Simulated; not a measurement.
Si:

```
Si
1.0
     2.62054    0.00000    0.00000
    -1.31027    2.26946    0.00000
     0.00000    0.00000    2.46635
Si
1
Direct
  0.00000 0.00000 0.00000
```

This isn't the form of Si at room conditions, which is diamond.

```yaml
Program: an electronic-structure code
Task: relaxation of cell and atoms
Functional: LDA
Potentials_or_basis: built-in PAW
Cutoff: "420 eV (not typed: the program's choice for these potentials)"
k_mesh: 12 × 12 × 11
Occupations: fermi-dirac, width 0.05 eV
Spin: no spin polarisation
```

At the start: volume 14.67 Å³/atom.

Problem. Where does the relaxation end?

Solution. It ends after 5 steps and the volume is 14.52 Å³/atom (-1.0 %); space group P6/mmm (No. 191, to 0.05 Å).

The path:
| step | energy change (eV) | largest force (eV/Å) | volume (Å³) |
| --- | --- | --- | --- |
| 1 | 0.0000 | 0.0000 | 14.67 |
| 2 | -0.0019 | 0.0000 | 14.56 |
| 3 | -0.0021 | 0.0000 | 14.52 |
| 4 | -0.0021 | 0.0000 | 14.52 |
| 5 | -0.0020 | 0.0000 | 14.52 |

Final structure:
```cif
data_structure
_symmetry_space_group_name_H-M 'P 1'
_symmetry_Int_Tables_number 1
_cell_length_a 2.6014
_cell_length_b 2.6014
_cell_length_c 2.4779
_cell_angle_alpha 90.000
_cell_angle_beta 90.000
_cell_angle_gamma 120.000
_cell_volume 14.52
loop_
_atom_site_label
_atom_site_type_symbol
_atom_site_fract_x
_atom_site_fract_y
_atom_site_fract_z
_atom_site_occupancy
Si1 Si 0.00000 0.00000 0.00000 1
```

Caveat: the plane-wave basis is chosen anew once the cell has moved, so the energies of steps on either side of that aren't comparable; the PAW data sets come from PBE, with cores solved anew for the run's functional, which leaves a small shift of forces and pressure.

Run time: a run of the LDA cell relaxation behind this took 3.2 s of wall time on 2 threads of Arm Neoverse V1, with a peak memory of 0.27 GiB. Launch command: `dft run input.yaml --threads 2 --pin off --max-ram 5632MiB --backend cpu --events-out ev --progress --plain --runs-dir out`. The host was shared, and the program was a development build.
